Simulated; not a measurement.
# YbCu2Si2 (I4/mmm): band structure with PBEsol

Aim: the band structure of YbCu2Si2 with PBEsol.

All numbers are computed with an electronic-structure code; they aren't measurements. Logs are shortened: lines on timing, memory, paths and dates and some standing lists are left out, and cuts for length are marked.

### 1 Starting point

Symmetry: I4/mmm, No. 139, tetragonal system. Conventional cell: a = 4.037 Å, b = 4.037 Å, c = 9.803 Å, α = 90.00°, β = 90.00°, γ = 90.00°. Yb (site symmetry 4/mmm) has 8 Si at 3.08 Å and 8 Cu at 3.17 Å as nearest neighbours. Cu (site symmetry -4m2) is surrounded by 4 Si at 2.39 Å. Si (site symmetry 4mm) has 1 Si at 2.34 Å and 4 Cu at 2.39 Å as nearest neighbours.

The cell comes from a database or a generator and needn't be the stable form of this composition.

### 2 Band structure, PBEsol, non-collinear spin, ferromagnetic start, spin-orbit coupling

The input, input.yaml:

```yaml
crystal:
  lattice:
    - [-2.018301, 2.018301, 4.901601]
    - [2.018301, -2.018301, 4.901601]
    - [2.018301, 2.018301, -4.901601]
  atoms:
    - { symbol: Yb, position: [0.0, 0.0, 0.0], spin: 1.0, spin_axis: [1.0, 0.0, 0.0] }
    - { symbol: Cu, position: [0.25, 0.75, 0.5], spin: 0.6, spin_axis: [0.6, 0.0, 0.0] }
    - { symbol: Cu, position: [0.75, 0.25, 0.5], spin: 0.6, spin_axis: [0.6, 0.0, 0.0] }
    - { symbol: Si, position: [0.38076, 0.38076, 0.0] }
    - { symbol: Si, position: [0.61924, 0.61924, 0.0] }
hamiltonian:
  xc: pbesol
  pseudopotentials: { kind: paw_fr }
magnetization:
  noncollinear: true
  spin_orbit: true
kpoints:
  mp_grid: { grid: [9, 9, 9] }
  band_path:
    path:
      - [[0.0, 0.0, 0.0], [0.5, -0.5, 0.0], [0.5, -0.5, 0.0847746418], [0.2923873209, -0.2923873209, 0.2923873209], [0.0, 0.0, 0.0], [0.5, 0.5, -0.5], [0.7076126791, 0.2923873209, -0.2923873209], [0.5, 0.0, 0.0], [0.75, -0.25, -0.25], [0.9152253582, 0.0847746418, -0.5], [0.5, 0.5, -0.5]]
      - [[0.5, -0.5, 0.0], [0.75, -0.25, -0.25]]
    npoints: 14
scf:
  occupations: { method: fermi_dirac, width: 0.05 }
  n_extra_bands: 12
output:
  forces: true
  stress: true
  eigenvalues: true
  fatbands: false
```

Potentials or basis: built-in PAW.

Command:

```
dft run input.yaml --threads 2 --pin off --max-ram 5632MiB --backend cpu --events-out ev --progress --plain --runs-dir out
```

Output:

```text
Warning: output.stress: scf.convergence.dr2_threshold = 1e-7 eV (the SCF's general default) is looser than the 5e-10 eV advised for a printed stress (1e-10 eV for each atom of the cell: 5). What an SCF threshold leaves in a stress goes as its square root, and in the free energy as the threshold itself, and one threshold admits the most on a small cell: of the crystals measured, under no hybrid functional and no lock of the moments, on runs that ended without the residual-converged pass, on stresses that held no estimate of that error, the worst erred by over 100 MPa in a component at 1e-7 eV an atom and by under 5 at 1e-10. Set scf.convergence.dr2_threshold to 5e-10 eV or tighter. The threshold is an SCF's pass mark: one that does not reach it within its budget of iterations ends unconverged, or closes short of it on a stop that the run arms, and scf.convergence.dr2_threshold's page says what that costs each kind of run
Warning: RAYON_NUM_THREADS=2 ignored (pool sized by the plan → 2); use --threads N
scf.n_extra_bands = 12 over 70 filled bands (N_el = 70.0): the run solves 82 bands
Engine: dft, x86_64-unknown-linux-gnu
Pseudopotentials: kind: paw_fr
Pseudopotential: Yb, paw_fr, valence charge 24, recommended cutoff 420 eV (normal), Yb.paw#standard-fr
Pseudopotential: Cu, paw_fr, valence charge 19, recommended cutoff 420 eV (normal), Cu.paw#standard-fr
Pseudopotential: Si, paw_fr, valence charge 4, recommended cutoff 420 eV (normal), Si.paw#standard-fr
Functional definition: PBEsol
  exchange = pbesol_x
  correlation = pbesol_c
Crystal: 5 atoms, lattice volume = 79.867 Å³
Basis set: ecut = 420 eV, 1581 PW (Γ), exchange–correlation on 80×80×80 points (8 copies of the dense FFT grid, shifted against one another)
Bands: 82, of which v1, the nominal top of the filled ones, is band 70 counted from 1 (69 counted from 0)
Symmetry: 4 space group operations + 4 with time reversal
Magnetic group: BNS 71.536 (UNI 634), of the structure as read, at distance tolerance 4.3e-5 Å
k-points: 125 of 729 (time reversal used)
Projection manifold: j_resolved (fully-relativistic pseudo-atomic orbitals)
Non-local potential: Yb, projectors of the file, l = 0: 3, l = 1: 4, l = 2: 4, l = 3: 6
Non-local potential: Cu, projectors of the file, l = 0: 3, l = 1: 4, l = 2: 6, l = 3: 2
Non-local potential: Si, projectors of the file, l = 0: 2, l = 1: 4, l = 2: 4
PAW form: soft (Blöchl's): semilocal exchange-correlation on the pseudo side does not see the compensation charge
PAW frozen core: Yb, regenerated for the run's functional, and the local potential with it (the file was generated under x = pbe(κ = 0.804, μ = 0.2195149727645171), c = pbe(β = 0.06672455060314922))
PAW frozen core: Cu, regenerated for the run's functional, and the local potential with it (the file was generated under x = pbe(κ = 0.804, μ = 0.2195149727645171), c = pbe(β = 0.06672455060314922))
PAW frozen core: Si, regenerated for the run's functional, and the local potential with it (the file was generated under x = pbe(κ = 0.804, μ = 0.2195149727645171), c = pbe(β = 0.06672455060314922))
PAW one-centre angular grid: Yb, 590 points (default); XC on 64 Gauss nodes
PAW one-centre angular grid: Cu, 590 points (default); XC on 64 Gauss nodes
PAW one-centre angular grid: Si, 110 points (default); XC on 64 Gauss nodes
Initial density: superposition of atomic densities (chi_scale 0.1, normalization cell)
Starting moments: Σ|m| = 2.2 μB on 3 of 5 sites
Initial wavefunctions: pseudopotential atomic-orbital guess
Functional: x = pbesol(κ = 0.804, μ = 0.12345679012345678), c = pbesol(β = 0.046)
SCF iter   1: F=—  HF=-28121.951927 eV  |F-HF|=—  |Δ(HF+E_count)|=         —  Δρ=3.06e-1  dr2=5.79e1  dr2_m=7.06e-1  ethr=3.10e-3  |M|=8.09e-1 ∫|m|=9.59e-1 μB  |m|>n=0.0e0 m-floor=0.0e0 τ_xc=0.0e0 mc-row=0.0e0  β_m=0.30  ⟨swp⟩=7.2  Hψ=54252  notcnv=0  defer=39
preconditioner: auto → Kerker (q_TF=auto, 2.669 Å⁻¹)  [metal: Δε(μ)=0.007 eV  Ē_g=7.792 eV  σ=0.050 eV  W_gap=0.03  n_scr=32 (ndim 8)  ℏωp=30.0 eV  f_vac=0.000  D(μ)=6.78/eV (n_scr^D=78)]
spin=Noncollinear: Kerker preconditioning applied to the charge; magnetization (m_x, m_y, m_z) channels mix plain (no charge-response kernel on spin).
[... 39 lines left out ...]
SCF iter  39: F=-28116.130411 eV  HF=-28116.130411 eV  |F-HF|=9.49e-9  |Δ(HF+E_count)|=   4.71e-9  Δρ=3.21e-6  dr2=3.58e-9  dr2_m=8.03e-11  ethr=5.32e-12  |M|=4.49e-5 ∫|m|=6.01e-5 μB  |m|>n=0.0e0 m-floor=0.0e0 τ_xc=9.8e-12 mc-row=0.0e0  β_m=0.49  ⟨swp⟩=4.0  Hψ=32975  notcnv=0
SCF iter  40: F=-28116.130411 eV  HF=-28116.130411 eV  |F-HF|=1.62e-9  |Δ(HF+E_count)|=  5.82e-11  Δρ=1.08e-6  dr2=1.38e-9  dr2_m=2.91e-11  ethr=5.11e-12  |M|=3.06e-5 ∫|m|=3.89e-5 μB  |m|>n=0.0e0 m-floor=0.0e0 τ_xc=3.2e-12 mc-row=0.0e0  ⟨swp⟩=3.9  Hψ=32006  notcnv=0
at 1 of the mixer's solves, the last at iteration 20, it left a direction of its history that read negative out of its fit and stepped the other way along it
WARN: the starting moments were not kept: the SCF closed with an absolute magnetisation of 3.8e-5 μB, where they sum to 2.2 μB in size (3 sites). That is at most 0.1 of that sum. Measured as dr2_m measures the in/out step, that magnetisation stands 1.6e-9 eV from none, at or under the dr2_threshold of 1.0e-7 eV: it is no larger than a step whose dr2_m would equal this threshold. The system may hold no moment; this SCF shows only that its start led to no more than that. To try another start: raise the starting moments (crystal.atoms[].spin, magnetization.per_species, magnetization.initial_magnetization, or on a non-collinear deck that types none of these the spinor_matrix: blocks that start its atoms; where the total moment is fixed, keep their sum and leave initial_magnetization as it is; typed ones take the place of any that the run laid by itself, positive ones on a crystal's lanthanoids without a Hubbard term where scf.initial_density.shell_occupations: [] is typed) or, if the notice of its spin-set hold's release reads "site moments contracting" or "site moments show no strong build", lengthen the hold (scf.mixing.spin_hold: { on: { confirm: 4 } }). Each may lead to a state that holds a moment. A second SCF, from the converged charge density, with the starting moments and any scf.initial_density.shell_occupations laid on it anew, would have followed, and was not run: the deck does not ask for one (magnetization.retry_lost_moments is false, the default). To let it run, set magnetization.retry_lost_moments: true and run the deck again, where that key's refused combinations let it; where memory then withholds it, that run's warning says so.
SCF 1 converged in 40 iterations: F = -28116.130411 eV  dr2 = 1.38e-9
NSCF: frozen V_eff on 156 k-points
SCF converged after 40 iterations
Magnetization: |M| = 0.0000 μB,  M = (-0.0000, -0.0000, -0.0000) μB
Absolute magnetization: 0.0001 μB (∫|m|, with the PAW one-centre terms)
  site 0: m = (-0.0000, -0.0000, -0.0000) μB, |m| = 0.0000 μB  (R = 1.27 Å)
  site 1: m = (-0.0000, -0.0000, +0.0000) μB, |m| = 0.0000 μB  (R = 0.99 Å)
  site 2: m = (-0.0000, +0.0000, -0.0000) μB, |m| = 0.0000 μB  (R = 0.99 Å)
  site 3: m = (-0.0000, -0.0000, +0.0000) μB, |m| = 0.0000 μB  (R = 0.96 Å)
  site 4: m = (-0.0000, +0.0000, -0.0000) μB, |m| = 0.0000 μB  (R = 0.96 Å)
Free energy (F): -28116.130411 eV
Harris-Foulkes:  -28116.130411 eV  (|F-HF|=1.62e-9)
Internal energy: -28116.082031 eV  (E = F + TS)
E sigma→0 (E₀):  -28116.106221 eV
Entropy (-TS):   -0.048380 eV (-9.676 meV/atom)
Fermi energy:    13.354147 eV
--- Per-component energies (eV) ---
  E_band       = -752.070335
  E_kinetic    = 1044.119062
  E_local      = -16125.922061  (includes V_loc(G=0)·N_el)
  E_nonlocal   = 1362.836044
  E_hartree    = 7132.330852
  E_xc         = -455.484489
  E_vxc        = -535.167793  (∫ρ·V_xc dr)
  E_paw        = -11487.292402  (= ΣΔE_a)
  E_vpaw       = -762.596457  (= ΣTr[D̂ρ^β])
  E_aug_tail   = 0.000557  (compensation charges beyond the density's cutoff)
  E_ewald      = -9588.281168
  E_core_change = 1.611574  (= ΣΔE_core)
  E_smearing   = -0.048380  (= −TS)
  E_closure    = -0.000000  (closes the sum)
  Σ components = -28116.130411   (vs F -28116.130411, Δ=0.00e0)
--- Forces (eV/Å), atoms counted from 1 ---
  atom   1  Yb     0.00000000     0.00000000     0.00000000
  atom   2  Cu     0.00000000     0.00000000    -0.00000006
  atom   3  Cu     0.00000000    -0.00000000     0.00000006
  atom   4  Si     0.00000000     0.00000000    -0.11214650
  atom   5  Si     0.00000000    -0.00000000     0.11214650
  max |Σ_I F_I| component: 1.39e-17 eV/Å
--- Stress (GPa, compression-positive) ---
       -6.516567       0.000000       0.000000
        0.000000      -6.516568      -0.000000
        0.000000       0.000000      -3.268070
  P = ⅓ Tr σ = -5.4337 GPa (-54.337 kbar)
--- Band table (eV; the first three rows and the last of 125) ---
  k-point 0: bands = ["-99.6268", "-99.6268", "-99.6250", "-99.6250", "-58.9072", "-58.9072", "-58.8999", "-58.8999", "-56.3072", "-56.3072", "-56.3041", "-56.3041", "-56.3037", "-56.3037", "-56.2892", "-56.2892", "-38.1707", "-38.1707", "-14.9569", "-14.9569", "-8.7492", "-8.7492", "-8.7116", "-8.7116", "2.2680", "2.2680", "6.5864", "6.5864", "7.4383", "7.4383", "9.0049", "9.0049", "9.0615", "9.0615", "9.1721", "9.1721", "9.8611", "9.8611", "9.8990", "9.8990", "9.9808", "9.9808", "10.0891", "10.0891", "10.3433", "10.3433", "10.4307", "10.4307", "10.7585", "10.7585", "11.7187", "11.7187", "11.7816", "11.7816", "11.7840", "11.7840", "11.8030", "11.8030", "11.8032", "11.8032", "12.9390", "12.9390", "13.0612", "13.0613", "13.1257", "13.1257", "13.1668", "13.1668", "13.2891", "13.2891", "14.3581", "14.3581", "14.3621", "14.3621", "15.8673", "15.8673", "16.8515", "16.8515", "16.8671", "16.8671", "17.0845", "17.0846"]
  k-point 1: bands = ["-99.6267", "-99.6267", "-99.6251", "-99.6251", "-58.9068", "-58.9068", "-58.9003", "-58.9003", "-56.3071", "-56.3071", "-56.3043", "-56.3043", "-56.3028", "-56.3028", "-56.2900", "-56.2900", "-38.1703", "-38.1703", "-14.9599", "-14.9599", "-8.7518", "-8.7518", "-8.7254", "-8.7254", "2.4863", "2.4863", "6.5541", "6.5541", "7.5981", "7.5981", "8.8454", "8.8454", "9.0914", "9.0914", "9.2450", "9.2450", "9.6109", "9.6109", "9.8230", "9.8230", "10.0452", "10.0452", "10.2347", "10.2347", "10.3239", "10.3239", "10.3769", "10.3769", "10.4541", "10.4541", "11.5509", "11.5509", "11.6596", "11.6596", "11.7416", "11.7416", "11.8056", "11.8056", "11.8472", "11.8472", "12.5660", "12.5660", "12.9083", "12.9083", "13.1129", "13.1130", "13.1439", "13.1440", "13.1667", "13.1667", "13.5242", "13.5242", "15.3407", "15.3407", "16.8478", "16.8478", "16.8746", "16.8746", "17.0714", "17.0714", "18.3844", "18.3844"]
  k-point 2: bands = ["-99.6264", "-99.6264", "-99.6254", "-99.6254", "-58.9057", "-58.9057", "-58.9014", "-58.9014", "-56.3072", "-56.3072", "-56.3051", "-56.3051", "-56.3001", "-56.3001", "-56.2919", "-56.2919", "-38.1693", "-38.1693", "-14.9672", "-14.9672", "-8.7609", "-8.7609", "-8.7553", "-8.7553", "3.0688", "3.0688", "6.4998", "6.4998", "7.7987", "7.7987", "8.6499", "8.6499", "9.1166", "9.1166", "9.2451", "9.2451", "9.3742", "9.3742", "9.4872", "9.4872", "9.9765", "9.9765", "10.0607", "10.0607", "10.1646", "10.1646", "10.2613", "10.2613", "10.5749", "10.5750", "11.4047", "11.4047", "11.4904", "11.4904", "11.7349", "11.7349", "11.7989", "11.7989", "11.8455", "11.8455", "11.9240", "11.9240", "12.4182", "12.4182", "13.1203", "13.1204", "13.1483", "13.1483", "13.1606", "13.1607", "13.1777", "13.1777", "16.9300", "16.9300", "17.0237", "17.0237", "17.2150", "17.2150", "17.7220", "17.7220", "18.3269", "18.3269"]
  k-point 124: bands = ["-99.6267", "-99.6267", "-99.6251", "-99.6251", "-58.9070", "-58.9070", "-58.9001", "-58.9001", "-56.3071", "-56.3071", "-56.3042", "-56.3042", "-56.3032", "-56.3032", "-56.2896", "-56.2896", "-38.1704", "-38.1704", "-14.9594", "-14.9594", "-8.7611", "-8.7611", "-8.7183", "-8.7183", "3.7066", "3.7066", "3.9221", "3.9221", "8.2661", "8.2661", "9.0206", "9.0206", "9.1147", "9.1147", "9.2203", "9.2203", "9.4825", "9.4825", "9.6335", "9.6335", "9.7855", "9.7855", "9.9272", "9.9272", "10.3045", "10.3045", "10.6082", "10.6082", "10.9513", "10.9513", "11.5749", "11.5749", "11.7540", "11.7540", "11.8017", "11.8017", "11.9810", "11.9810", "13.0266", "13.0267", "13.0961", "13.0962", "13.1067", "13.1068", "13.1874", "13.1874", "13.3550", "13.3550", "13.8038", "13.8038", "15.2504", "15.2504", "15.6838", "15.6838", "16.0037", "16.0037", "16.6471", "16.6471", "16.8524", "16.8524", "16.9887", "16.9887"]
```

It took 5.2 min on 2 threads of Intel Xeon 6975P-C (Granite Rapids), shared host; peak memory 1.7 GiB.

Results:

* Free energy: -28116.1304 eV
* Pressure: -5.4 GPa
* Largest force: 0.112 eV/Å
* Band gap on the k mesh: none (metal or under the smearing width)
* Net moment: 0.00 μB per cell
* Absolute moment: 0.00 μB per cell

Forces in eV/Å, atoms in the order of the input:
```
Yb   0.000  0.000  0.000
Cu   0.000  0.000  0.000
Cu   0.000  0.000  0.000
Si   0.000  0.000 -0.112
Si   0.000  0.000  0.112
```

Stress tensor (GPa, compression positive):
```
-6.52  0.00  0.00
 0.00 -6.52  0.00
 0.00  0.00 -3.27
```

Levels at the corners of the path, in eV from the Fermi level:
```tsv
point	band 66	band 67	band 68	band 69	band 70	band 71	band 72	band 73	band 74	band 75
Γ	-0.23	-0.19	-0.19	-0.07	-0.07	1.00	1.00	1.01	1.01	2.51
X	-0.26	-0.22	-0.22	-0.22	-0.22	-0.21	-0.21	2.57	2.57	2.89
Y	-0.26	-0.22	-0.22	-0.21	-0.21	-0.20	-0.20	2.48	2.48	3.13
S	-0.22	-0.15	-0.15	-0.12	-0.12	1.94	1.94	2.10	2.10	3.02
Γ	-0.23	-0.19	-0.19	-0.07	-0.07	1.00	1.00	1.01	1.01	2.51
Z	-0.16	-0.12	-0.12	-0.08	-0.08	1.98	1.98	2.57	2.57	2.60
S1	-0.22	-0.15	-0.15	-0.12	-0.12	1.94	1.94	2.10	2.10	3.02
N	-0.23	-0.20	-0.20	0.68	0.68	1.12	1.12	1.71	1.71	2.80
P	-0.26	-0.22	-0.22	-0.22	-0.22	-0.22	-0.22	1.42	1.42	4.29
Y1	-0.26	-0.22	-0.22	-0.21	-0.21	-0.20	-0.20	2.48	2.48	3.13
Z	-0.16	-0.12	-0.12	-0.08	-0.08	1.98	1.98	2.57	2.57	2.60
X	-0.26	-0.22	-0.22	-0.22	-0.22	-0.21	-0.21	2.57	2.57	2.89
P	-0.26	-0.22	-0.22	-0.22	-0.22	-0.22	-0.22	1.42	1.42	4.29
```

Moments on the atoms (μB; x, y, z):
```
Yb  0.00 0.00 0.00
Cu  0.00 0.00 0.00
Cu  0.00 0.00 0.00
Si  0.00 0.00 0.00
Si  0.00 0.00 0.00
```

Caveat: without U or exact exchange the f levels are misplaced, which can close gaps and shift moments and volumes; the PAW data sets come from PBE, with cores solved anew for the run's functional, which leaves a small shift of forces and pressure; the starting moments weren't kept; the thresholds are loose for stress. The state reached can hang on the start; a lower one may exist.
